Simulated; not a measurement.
**Pressure against volume: LiPb**

```cif
data_structure
_symmetry_space_group_name_H-M 'P 1'
_symmetry_Int_Tables_number 1
_cell_length_a 3.5418
_cell_length_b 3.5418
_cell_length_c 3.5418
_cell_angle_alpha 89.500
_cell_angle_beta 89.500
_cell_angle_gamma 89.500
_cell_volume 44.43
loop_
_atom_site_label
_atom_site_type_symbol
_atom_site_fract_x
_atom_site_fract_y
_atom_site_fract_z
_atom_site_occupancy
Li1 Li 0.50000 0.50000 0.50000 1
Pb1 Pb 0.00000 0.00000 0.00000 1
```

The runs use the primitive cell with vectors (2.494, 1.440, 2.063), (-2.494, 1.440, 2.063), (0.000, -2.879, 2.063) Å, to which the k mesh refers.

The cell is COD entry 1523130, as deposited and not checked against the literature; nothing was relaxed.

No spin–orbit coupling, which matters for the heavy atoms here.

Methods: DFT, PBEsol, all-electron LAPW, scalar-relativistic; DFT, PBEsol, PAW with the program's default frozen-core files, scalar-relativistic.

For LAPW: a Γ-centred 10×10×10 k mesh, Fermi–Dirac smearing of 0.03 eV, basis error target 1 meV/atom, no spin polarisation. PAW takes a cutoff of 420 eV at this cell (files made with PBE, cores remade for this functional). The runs share mesh, smearing and spin set-up. Plane-wave (PAW) pressures include the program's estimate of the Pulay term.

The cell above is scaled evenly, with fractional coordinates and shape held.

```
V/V(cell)  V (Å³/atom)  P, LAPW (GPa)  P, PAW (GPa)
   0.9400       20.880           1.31          1.31
   0.9600       21.325           0.44          0.44
   0.9800       21.769          -0.33         -0.32
   0.9900       21.991              ?             ?
   1.0000       22.213          -1.01         -1.01
   1.0100       22.435          -1.32         -1.32
   1.0200       22.657          -1.62         -1.61
   1.0400       23.102          -2.15         -2.15
   1.0600       23.546          -2.61         -2.61
```

Problem. Fill in the row V/V(cell) = 0.9900.

Solution. P, LAPW (GPa) = -0.68, P, PAW (GPa) = -0.68.

Problem. What do Birch–Murnaghan fits to the pressures give?

Solution. LAPW: V0 = 21.57 Å³/atom, B0 = 37 GPa, B0′ = 4.9; PAW: V0 = 21.57 Å³/atom, B0 = 37 GPa, B0′ = 4.9.

PAW's V0 lies 0.00 % from the all-electron value and its B0 0.0 %. With shape and internal coordinates held, B0 is an upper bound to the relaxed modulus.

Run times: 17 timed runs behind this (inputs of 2 atoms) took 4.2 to 19 s of wall time each (median 15 s), on one thread of Arm Neoverse V2. Launch command: `dft run input.yaml --threads 1 --pin off --max-ram 3072MiB --backend cpu --events-out ev --progress --plain --runs-dir out`. The hosts were shared, so the times are rough. The program was a development build.
